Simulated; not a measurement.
CaO: the change of least direct gap with volume per atom

Results calculated with an electronic-structure code, not measured. Kohn-Sham gap and band edges on the k mesh of a periodic cell at fixed atoms; k points in fractions of the reciprocal cell vectors; the gap counts as zero where a band crosses the Fermi level or it is under half the smearing width; plane waves with PAW datasets, Gamma-centred k mesh.

Cell of the first row (space group P6_3/mmc, No. 194):
```
CELL_PARAMETERS angstrom
3.89490 0.00000 0.00000
-1.94740 3.37310 0.00000
0.00000 0.00000 4.67600
ATOMIC_POSITIONS crystal
Ca 0.33333 0.66667 0.75000
Ca 0.66667 0.33333 0.25000
O 0.33333 0.66667 0.25000
O 0.66667 0.33333 0.75000
```

Settings of every row: functional PBE; dispersion none; spin none; wave cutoff 520 eV; k mesh 9x9x6; occupations gaussian; smearing width 0.05 eV.

Limits: odd k mesh can miss points on the zone edge; semilocal functionals tend to give too small a gap; the cell comes from a prototype or a list of computed structures and needn't be the stable phase.

| row | volume per atom (Å³) | least direct gap (eV) | band gap (eV) |
| --- | --- | --- | --- |
| 1 | 15.358 | 3.437 | 3.437 |
| 2 | 15.803 | 3.335 | 3.335 |
| 3 | 16.248 | 3.236 | 3.236 |
| 4 | 16.694 | 3.14 | 3.14 |
| 5 | 18.029 | ? | ? |

Question: what least direct gap should row 5 give?

Worked fit of least direct gap. Take t = volume per atom − 16, in Å³. The shown rows have t = -0.642, -0.197, 0.248, 0.694. Their means are 0.02575 and 3.287 eV; the sums about the means are S_tt = 0.9915 and S_ty = -0.2204, whose ratio is the slope. Least squares give least direct gap = 3.2927 − 0.22232 × t eV. The rows lie off it by 0.002, -0.001, -0.002, 0.002. The withheld row has t = 2.029, so the fit gives 3.2927 − 0.22232 × (2.029) = 2.842 eV.

The calculation gave 2.869 eV. The fit lies 0.027 eV (4.8 % of the column's range) below it; its largest miss of a shown row is 0.002 eV. This row lies beyond the range of the fit.

The other values of row 5: band gap 2.869 eV.

Cost: 5 timed runs behind this (PBE single point; inputs of 4 atoms) took 7.4 to 11 s of wall time each (median 7.8 s), on one thread of Arm Neoverse N1. Launch command: `dft run input.yaml --threads 1 --pin off --max-ram 2048MiB --backend cpu --events-out ev --progress --plain --runs-dir out`. The hosts were shared with other jobs. The program was a development build.
